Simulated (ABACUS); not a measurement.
The system is NiO.

```
Ni O
1.0
     0.00000    2.08590    2.08590
     2.08590    0.00000    2.08590
     2.08590    2.08590    0.00000
Ni O
1 1
Direct
  0.00000 0.00000 0.00000
  0.50000 0.50000 0.50000
```

Base run:

* Program: ABACUS 3.10.1
* Functional: TASK
* Potentials or basis: SG15 ONCV 1.2 PBE
* Cutoff: 1537 eV
* Density cutoff: 6150 eV
* Basis: plane waves
* k mesh: 7 × 7 × 7
* Occupations: fermi-dirac, width 0.05 eV
* Spin: collinear spin, ferromagnetic start
* Starting moments: [1.0, 0.0] μB

Its results: band gap on the k mesh 1.41 eV, indirect (least direct gap 2.61 eV); pressure 563.8 GPa; net moment 2.00 μB per cell.

Q: The run is repeated on the same cell with these changes: functional from TASK to revTPSS. What comes out?

A: Band gap on the k mesh none (metal or under the smearing width); pressure 2.2 GPa; net moment 1.94 μB per cell.

Caveats: some runs use coarse meshes; the potentials were made for another functional, which shifts forces and pressure; a cell with one magnetic atom can't hold antiferromagnetic order, which such compounds often take; the pressure on the cell as given is tens of GPa (some runs); an odd mesh through Γ misses points on the zone boundary, where band edges often lie (some runs); semilocal functionals often make such compounds metallic where correlation or magnetic order opens a gap, which also shifts bond lengths (some runs).

Wall times with 2 atoms in the input: revTPSS band structure, 55 s; TASK band structure, 65 s. They ran on 4 MPI ranks of Intel Xeon Platinum 8488C (Sapphire Rapids). Launch command: `OMP_NUM_THREADS=1 mpirun -np 4 abacus > log`. This isn't a like-for-like benchmark. The hosts were shared with other jobs.
